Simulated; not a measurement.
**Size and volume across substitutions in Br**

Theory: DFT PBE, scalar-relativistic, plane waves, PAW. (420 eV cutoff, 8×8×4 k-mesh, Gaussian smearing of 0.02 eV, no spin polarisation)

The relaxed crystal:

```cif
data_structure
_symmetry_space_group_name_H-M 'Cmce'
_symmetry_Int_Tables_number 64
_cell_length_a 8.6214
_cell_length_b 4.2812
_cell_length_c 8.6970
_cell_angle_alpha 90.000
_cell_angle_beta 90.000
_cell_angle_gamma 90.000
_cell_volume 321.01
loop_
_atom_site_label
_atom_site_type_symbol
_atom_site_symmetry_multiplicity
_atom_site_Wyckoff_symbol
_atom_site_fract_x
_atom_site_fract_y
_atom_site_fract_z
_atom_site_occupancy
Br1 Br 8 f 0.50000 0.85795 0.61832 1
```

The Br site (4 of 4 atoms in the primitive cell) was filled with other elements, and cell and atoms were relaxed; all kept the space group, which the relaxation cannot lower (axis ratios that it leaves free still change). L is the cube root of the primitive cell's volume, r the tabulated covalent radius (Cordero; sp³ for C, low spin for Mn, Fe and Co). The settings named are the parent's; mesh and smearing follow each cell.

Spin-orbit coupling is left out, which matters for the bands and energies of heavy elements.

| element | r (Å) | V (Å³/atom) | L (Å) | gap (eV) | ΔH_f (eV/atom) |
| --- | --- | --- | --- | --- | --- |
| F | 0.57 | 19.16 | 4.248 | 3.04 | -0.021 |
| Br | 1.20 | 40.13 | 5.435 | 1.37 | 0.000 |
| I | 1.39 | 53.55 | 5.983 | 1.05 | 0.000 |

Energies of formation count from the elements' standard states in the same functional (gases as molecules, bromine and mercury as crystals, carbon as graphite, phosphorus as black phosphorus), at zero temperature and without zero-point motion.

Gaps are Kohn–Sham gaps over the whole zone.

Problem. Estimate the volume per atom with Cl (r = 1.02 Å) from a straight line of L against r. How good is the estimate?

Solution. Least squares gives L = 3.054 + 2.058 r (Å), with an rms miss of 0.066 Å, so L = 5.153 Å and V = L³/4 = 34.21 Å³/atom. The calculation gives 35.71 Å³/atom: the estimate is off by -4.2 % (0.074 Å in L), more than the line's rms miss. One radius scale serves well here. Cl shares its group with F, Br, I, so it has as many valence electrons, though the shells beneath differ.

Problem. And its gap and formation energy?

Solution. Cl is gapped by 2.29 eV, with ΔH_f = -0.054 eV/atom, the lowest of this series. A negative value alone doesn't make it stable against other structures or compounds.

Cost: 5 runs of about 12 core-minutes in all, on Arm Neoverse V2 (shared hosts).